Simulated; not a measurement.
NiO2:

```
CELL_PARAMETERS angstrom
2.79878 0.00000 0.00000
-1.39939 2.42382 0.00000
0.00000 0.00000 4.61827
ATOMIC_POSITIONS crystal
Ni 0.00000 0.00000 0.50000
O 0.33333 0.66667 0.29396
O 0.66667 0.33333 0.70604
```

The cell comes from a database or a generator and needn't be the stable form of this composition.

- Program: an electronic-structure code
- Task: single point
- Functional: PBEsol
- Potentials or basis: all-electron LAPW, scalar-relativistic
- Cutoff: 475 eV (chosen from the basis error)
- Basis error allowed: 0.001 eV/atom
- k mesh: 11 × 11 × 6
- Occupations: fermi-dirac, width 0.05 eV
- Spin: collinear spin, ferromagnetic start
- Starting moments: [1.0, 0.0, 0.0] μB

On this cell: pressure -4.6 GPa; largest force 0.476 eV/Å; net moment 0.00 μB per cell; band gap on the k mesh 0.90 eV, indirect (least direct gap 1.16 eV).

The same run follows on a disturbed copy (atoms moved at random, drawn with an rms of 0.05 Å):

```
CELL_PARAMETERS angstrom
2.79878 0.00000 0.00000
-1.39939 2.42382 0.00000
0.00000 0.00000 4.61827
ATOMIC_POSITIONS crystal
Ni 0.02051 0.02533 0.49286
O 0.32709 0.67812 0.29194
O 0.68161 0.33238 0.71194
```

Problem. What changes?

Solution. The energy moves by +32.9 meV/atom; pressure -6.0 GPa; largest force 1.656 eV/Å; net moment 0.00 μB per cell; band gap on the k mesh 0.80 eV, indirect (least direct gap 1.06 eV).

Forces on the atoms (eV/Å):
```
Ni  -0.421 -1.001  1.250
O    0.698  0.380  0.080
O   -0.276  0.620 -1.330
```

Stress tensor (GPa, compression positive):
```
-5.48 -1.63 -4.69
-1.63 -5.78  1.38
-4.69  1.38 -6.74
```

Caveats: an odd mesh through Γ misses points on the zone boundary, where band edges often lie; the starting moments weren't kept.

Timing: of two timed runs behind this (PBEsol single point; inputs of 3 atoms), the shorter took 41 s of wall time and the longer 7.7 min, on 4 threads of AMD EPYC 7R43 (Zen 3). Launch command: `dft run input.yaml --threads 4 --pin off --max-ram 12288MiB --backend cpu --events-out ev --progress --plain --runs-dir out`. The hosts were shared, and the program was a development build.
